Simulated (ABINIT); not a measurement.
TiRu:

```xyz
2
Lattice="3.0670 0.0000 0.0000 0.0000 3.0670 0.0000 0.0000 0.0000 3.0670" Properties=species:S:1:pos:R:3 pbc="T T T"
Ru    0.0000    0.0000    0.0000
Ti    1.5335    1.5335    1.5335
```

| Property | Result |
| --- | --- |
| Program | ABINIT 10.8.3 (patched build) |
| Task | relaxation of cell and atoms |
| Functional | PBE |
| Potentials or basis | SPMS NC PBE v1.0 |
| Cutoff | 816 eV |
| k mesh | 7 × 7 × 7 |
| Occupations | fermi-dirac, width 0.05 eV |
| Spin | no spin polarisation |

At the start: pressure 3.8 GPa; volume 14.42 Å³/atom.

How do energy, volume and symmetry change on relaxing?

Over 4 steps the energy falls by 2.9 meV/atom and the volume is 14.67 Å³/atom (+1.7 %); space group Pm-3m (No. 221, to 0.05 Å).

Step by step:
| step | energy change (eV) | largest force (eV/Å) | pressure (GPa) | volume (Å³) |
| --- | --- | --- | --- | --- |
| 1 | 0.0000 | 0.0000 | 3.82 | 28.85 |
| 2 | -0.0053 | 0.0000 | 1.18 | 29.19 |
| 3 | -0.0058 | 0.0000 | 0.02 | 29.34 |
| 4 | -0.0058 | 0.0000 | 0.00 | 29.35 |

Final structure:
```yaml
crystal:
  lattice:
    - [3.08448, 0.00000, 0.00000]
    - [0.00000, 3.08448, 0.00000]
    - [0.00000, 0.00000, 3.08448]
  atoms:
    - { symbol: Ru, position: [0.00000, 0.00000, 0.00000] }
    - { symbol: Ti, position: [0.50000, 0.50000, 0.50000] }
```

Run time: the PBE cell relaxation behind this (2 atoms in its input) took 92 s on one thread of Arm Neoverse V1. The command was `abinit run.abi > log 2>&1`. The host was shared with other jobs.
